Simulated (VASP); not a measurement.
# Energy difference of two geometries: too few electronic steps

NELM ends the electronic loop before EDIFF is reached. The energy and forces of such a run aren't to be used.

Each of these inputs has this fault, where another one for the same material works.

| Material | Functional | What happens |
|---|---|---|
| Cr, Im-3m (no. 229) | r2SCAN | not converged after 4 steps |
| MgTe, F-43m (no. 216) | PBE | not converged after 7 steps |
| Ta, Im-3m (no. 229) | LDA | not converged after 6 steps |
| NaF, Fm-3m (no. 225) | LDA | not converged after 4 steps |
| CdF₂, Fm-3m (no. 225) | RPBE | not converged after 5 steps |
| Hf, Fm-3m (no. 225) | PBEsol | not converged after 6 steps |
| AlAs, F-43m (no. 216) | rSCAN | not converged after 4 steps |
| SiO₂, P4_2/mnm (no. 136) | LDA | not converged after 6 steps |

The input for Cr that works:

INCAR:
```
METAGGA = R2SCAN
ISPIN = 2
MAGMOM = 3
LORBIT = 11
ISMEAR = 1
SIGMA = 0.1
LWAVE = False
LCHARG = False
ISIF = 2
PREC = Accurate
LASPH = True
LREAL = False
ALGO = Normal
EDIFF = 1E-6
NELM = 200
GGA_COMPAT = False
ENCUT = 340
LMAXMIX = 4
LMIXTAU = True
KPAR = 8
```

KPOINTS:
```
Automatic mesh
0
Gamma
  17 17 17
  0 0 0
```

POSCAR.step1:
```
Cr
1.0
   -1.4844496776      1.4844496776      1.4844496776
    1.4844496776     -1.4844496776      1.4844496776
    1.4844496776      1.4844496776     -1.4844496776
Cr
1
Direct
    0.0000000000      0.0000000000      0.0000000000
```

POSCAR.step2:
```
Cr
1.0
   -1.4541462833      1.4541462833      1.4541462833
    1.4541462833     -1.4541462833      1.4541462833
    1.4541462833      1.4541462833     -1.4541462833
Cr
1
Direct
    0.0000000000      0.0000000000      0.0000000000
```

Commands (each step's output is kept before the next begins):
```
cat potpaw_PBE.64/Cr_pv/POTCAR > POTCAR
cp POSCAR.step1 POSCAR
mpirun -np 8 vasp_std > vasp.out
cp POSCAR.step2 POSCAR
mpirun -np 8 vasp_std > vasp.out
```

Changes against the working input:
```
- NELM = 200
+ NELM = 4
```

Timing: 24 timed runs behind this (8 unconverged or failed) lasted 1.6 s to 30 min of wall time each (median 13 s), on 1 to 8 MPI ranks of various AMD EPYC and Intel Xeon processors. For example: PBE relaxation (2 atoms), 8.3 min on one MPI rank; PBEsol relaxation, 9.2 min on one MPI rank; LDA relaxation (3 runs), 7.9 to 25 min each on one MPI rank; RPBE relaxation (3 atoms), 16 min on one MPI rank; r2SCAN relaxation, 17 min on 8 MPI ranks; rSCAN relaxation (2 atoms), 30 min on 2 MPI ranks. Each time covers all that its run computed. The hosts were shared, so the times are rough.
